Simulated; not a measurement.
## Work and stress of cleavage in SiO₂

Method: DFT PBE+D3(BJ), scalar-relativistic, plane waves, PAW. Settings: plane waves to 420 eV, k-mesh 5×5×2 (Γ-centred), Gaussian smearing 0.05 eV. No spin polarisation. Energies are free energies at this smearing, counted from the undisturbed cell; pressure is positive in compression.

The starting cell (relaxed at this level):

```xyz
18
Lattice="-4.9153 0.0000 0.0000 -2.4576 -4.2568 0.0000 0.0000 0.0000 10.8442" Properties=species:S:1:pos:R:3 pbc="T T T"
Si   -2.6242    0.0000   10.5376
Si   -2.6242    0.0000    5.1156
Si   -3.6032   -2.2726    8.7303
Si   -3.6032   -2.2726    3.3082
Si   -1.1456   -1.9842    1.5008
Si   -1.1456   -1.9842    6.9229
O    -2.1189   -2.5109    8.1170
O    -2.1189   -2.5109    2.6949
O    -1.6814   -0.5796    0.8876
O    -1.6814   -0.5796    6.3097
O    -3.5726   -1.1663    9.9244
O    -3.5726   -1.1663    4.5023
O    -6.0303   -3.0905    0.3067
O    -6.0303   -3.0905    5.7288
O    -4.5766   -1.7459    7.5362
O    -4.5766   -1.7459    2.1141
O    -4.1390   -3.6771    9.3435
O    -4.1390   -3.6771    3.9215
```

The cut lies on the cell's a–b face, a (0 0 1) plane (indices in the standard cell, whose axes needn't be the Cartesian ones shown) of area 20.92 Å², between layers 0.61 Å apart. Vector c is lengthened by d along the normal with the atoms' Cartesian places fixed: one unrelaxed cut a cell. The traction is positive where the two halves pull on each other.

```csv
d (Å),energy (J/m²),traction (GPa)
-0.30,1.17,-84.5
-0.15,0.27,-37.5
0.00,0.00,0.0
0.25,0.57,41.6
0.50,1.90,61.3
0.75,3.49,63.9
1.00,4.99,55.9
1.50,6.96,21.3
2.00,7.55,6.0
3.00,7.84,1.4
4.50,7.96,0.4
6.00,8.00,0.2
```

Problem. What are the work of separation and the cleavage stress, and do they fit the universal binding curve?

Solution. The energy levels off near W ≈ 8.00 J/m² (the traction is down to 0.2 GPa), the energy of the two unrelaxed faces, 4.00 J/m² each on average. The largest sampled traction is 63.9 GPa at d = 0.75 Å, and a parabola through it and its two neighbours peaks at σ_max ≈ 64.2 GPa, d ≈ 0.69 Å. The curve E = W[1 − (1 + d/ℓ)exp(−d/ℓ)] peaks in traction at d = ℓ with σ_max = W/(eℓ); with 1 J/m² per Å = 10 GPa this W and σ_max give ℓ = 0.46 Å. A parabola through that curve at the same three d peaks at 0.14 Å, against 0.69 Å here, so the traction peaks further out than on that curve. The cut parts unlike faces (Si and O); in an ionic crystal that makes them polar, and the energy then depends on the thickness of the slab. Real crystals break at far lower stress, because cracks concentrate it, and on the plane of lowest W, which needn't be this one.

The cut is rigid; relaxing the faces lowers these energies and usually the stresses.

The gap closes along the scan, which can put kinks into the curve.

Cost: 12 runs of about 9.3 core-minutes in all, on Intel Xeon Processor @ 2.70GHz (shared hosts).